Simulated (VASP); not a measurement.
HfB:

```
Hf B
1.0
     0.00000    2.31000    2.31000
     2.31000    0.00000    2.31000
     2.31000    2.31000    0.00000
Hf B
1 1
Direct
  0.50000 0.50000 0.50000
  0.00000 0.00000 0.00000
```

* Program: VASP 6.6.1
* Task: single point
* Functional: PBE
* Potentials or basis: VASP PAW PBE potentials, release 64 (Hf_pv, B_s)
* Cutoff: 900 eV
* k mesh: 18 × 18 × 18
* Occupations: gaussian, width 0.1 eV
* Spin: no spin polarisation

On this cell: pressure 30.8 GPa; largest force zero by symmetry; band gap on the k mesh none (metal or under the smearing width).

The same run follows on a disturbed copy (grid = ENCUT=900 k=18x18x18 ISMEAR=0 SIGMA=0.1 PREC=Accurate EDIFF=1e-08 LREAL=False ADDGRID=False LASPH=True; atoms moved at random, drawn with an rms of 0.1 Å):

```xyz
2
Lattice="0.0000 2.3100 2.3100 2.3100 0.0000 2.3100 2.3100 2.3100 0.0000" Properties=species:S:1:pos:R:3 pbc="T T T"
Hf    2.3430    2.3843    2.3387
B     0.0273    0.0393   -0.0484
```

Q: What changes?

A: The energy (extrapolated to zero smearing) moves by +20.8 meV/atom; pressure 31.3 GPa; largest force 0.985 eV/Å; band gap on the k mesh none (metal or under the smearing width).

Forces on the atoms (eV/Å):
```
Hf  -0.064 -0.398 -0.898
B    0.064  0.398  0.898
```

Stress tensor (GPa, compression positive):
```
30.49 -0.03 -0.06
-0.03 30.89 -0.40
-0.06 -0.40 32.50
```

Caveats: the pressure on the cell as given is tens of GPa (some runs).

Timing: of two timed runs behind this (PBE single point; inputs of 2 atoms), the shorter needed 35 s of wall time and the longer 7.9 min, on one MPI rank of Intel Xeon 6975P-C (Granite Rapids). Launch command: `mpirun -np 1 vasp_std > vasp.out`. The hosts were shared with other jobs.
